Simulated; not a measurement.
## Ti2Ag on a mismatched substrate

Level of theory: DFT PBEsol, scalar-relativistic, plane waves, PAW. Run with 420 eV cutoff, 12×12×4 k-mesh, Gaussian smearing of 0.10 eV, no spin polarisation.

The relaxed crystal:

```
CELL_PARAMETERS angstrom
2.89662 0.00000 0.00000
0.00000 2.89662 0.00000
0.00000 0.00000 11.86593
ATOMIC_POSITIONS crystal
Ti 0.00000 0.00000 0.32843
Ti 0.50000 0.50000 0.17157
Ti 0.50000 0.50000 0.82843
Ti 0.00000 0.00000 0.67157
Ag 0.00000 0.00000 0.00000
Ag 0.50000 0.50000 0.50000
```

The a-b plane is strained alike in both directions, as on a substrate, while c and the atoms relax within the symmetry that the strain leaves. Stress is positive in compression; energies are free energies at the smearing used, per atom. In a metal the modulus and the response of c depend on the k mesh and the smearing, and in simple metals such as Al they can be off by tens of per cent.

```csv
strain (%),c (Å),σ in plane (GPa),ΔE (meV/atom)
-3.0,12.3811,3.21,9.39
-1.5,12.1297,1.47,2.07
+0.0,11.8659,-0.02,0.00
+1.5,11.6066,-1.17,2.12
+3.0,11.3387,-2.21,7.19
```

Problem. Get the biaxial modulus twice, from the stresses and from the energies of the innermost pair.

Solution. From stress: M = −Δσ/Δε = (1.47 − (-1.17)) / 0.030 = 88 GPa. Two in-plane directions each store σε/2, so the energy density is Mε²: M = (mean ΔE)/(V ε²) = 2.10 meV / (16.593 Å³ × 0.015²) × 0.16022 GPa Å³/meV = 90 GPa. The two differ by 2 %: energies of a few meV carry noise.

Problem. How well does Mε², with M from the stresses, predict the outermost points?

Solution. 8.2 meV predicted against 9.4 computed at -3.0 %; 8.2 meV predicted against 7.2 computed at +3.0 %. Compression costs more than stretching, the usual sign of bonds that stiffen as they shorten.

Problem. How does c respond, and up to what thickness can a film with 1 % or 2 % misfit stay coherent on a thick substrate?

Solution. c answers with ε_c = −1.47 ε. In an isotropic solid that ratio is 2ν/(1 − ν), so ν = r/(2 + r) = 0.42. A film of thickness h stores Mε²h per area, 8.8 mJ/m² per nm at 1 %. The Matthews–Blakeslee balance for pure edge misfit dislocations, h = b/(8πf(1 + ν)) × (ln(h/b) + 1), with b taken as the in-plane vector a = 2.90 Å, solved by iteration, gives 2.6 nm at f = 1 % and 0.8 nm at 2 %. This is an isotropic estimate in which the moduli cancel; the real Burgers vector, glide system, anisotropy and slow kinetics can shift it by a factor of a few, mostly upward.

Wall times with 6 atoms in the input, where recorded: PBEsol single point, 17 s; PBEsol cell relaxation (4 runs), 91 s to 2 min each. They ran on one thread (processor not recorded). Each time covers all that its run computed. The program was a development build.
